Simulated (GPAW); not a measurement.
A run of GPAW 26.7.0 is set up as follows.

run.py

```python
from ase.calculators.mixing import SumCalculator
from ase.filters import FrechetCellFilter
from ase.io import read, write
from ase.optimize import BFGS
from dftd3.ase import DFTD3
from gpaw import GPAW, PW, setup_paths

setup_paths.insert(0, '.')

atoms = read('POSCAR')

calc = GPAW(mode=PW(600),
            xc='PBEsol',
            kpts={'size': (8, 8, 8), 'gamma': True},
            occupations={'name': 'fermi-dirac', 'width': 0.05},
            nbands=19,
            convergence={'density': 1e-05, 'forces': 0.0001},
            maxiter=150,
            txt='gpaw.txt')
atoms.calc = SumCalculator([calc, DFTD3(method='pbesol', damping='d3bj')])
opt = BFGS(FrechetCellFilter(atoms), trajectory='relax.traj', logfile='-')
done = opt.run(fmax=0.02, steps=100)
calc.write('gs.gpw')
write('result.traj', atoms)
print('Converged:', done)
print('Cell:', atoms.cell.cellpar().round(4))
print('Volume:', round(atoms.get_volume(), 4))
print(atoms.get_scaled_positions().round(5))
```

The input POSCAR:

```
SnSe
1.0
    0.0000000000      3.0100000000      3.0100000000
    3.0100000000      0.0000000000      3.0100000000
    3.0100000000      3.0100000000      0.0000000000
Sn Se
1 1
Direct
    0.0000000000      0.0000000000      0.0000000000
    0.5000000000      0.5000000000      0.5000000000
```

Potentials or basis: PAW data sets generated in the run's folder for this functional, pw.

Run with:

```console
$ gpaw-setup -f PBEsol Se Sn
$ OMP_NUM_THREADS=1 python run.py
```

Q: Predict the relaxed volume.

A: 25.23 Å³/atom.

Q: What does it give for the band gap on the k mesh?

A: 0.73 eV, indirect (least direct gap 0.92 eV).

Q: What does it give for the relaxed cell?

A: a = 4.148 Å, b = 4.148 Å, c = 4.148 Å, α = 60.00°, β = 60.00°, γ = 60.00°.

Q: What does it give for the space group after relaxing (to 0.05 Å)?

A: Fm-3m (No. 225).

Step by step:
```csv
step,energy change (eV),largest force (eV/Å),pressure (GPa),volume (Å³)
1,0.0000,0.0000,-4.05,54.54
2,-0.0185,0.0000,-3.39,53.74
3,-0.0547,0.0000,0.40,50.12
4,-0.0552,0.0000,-0.03,50.47
```

Caveat: the real-space grid changes only in steps as the cell moves; spin-orbit coupling is left out, which moves the levels of the heavy elements. A k mesh can miss the band edges.

The PBEsol+D3(BJ) cell relaxation behind this (2 atoms in its input) took 71 s of wall time on one thread of Arm Neoverse V1. The host was shared with other jobs.
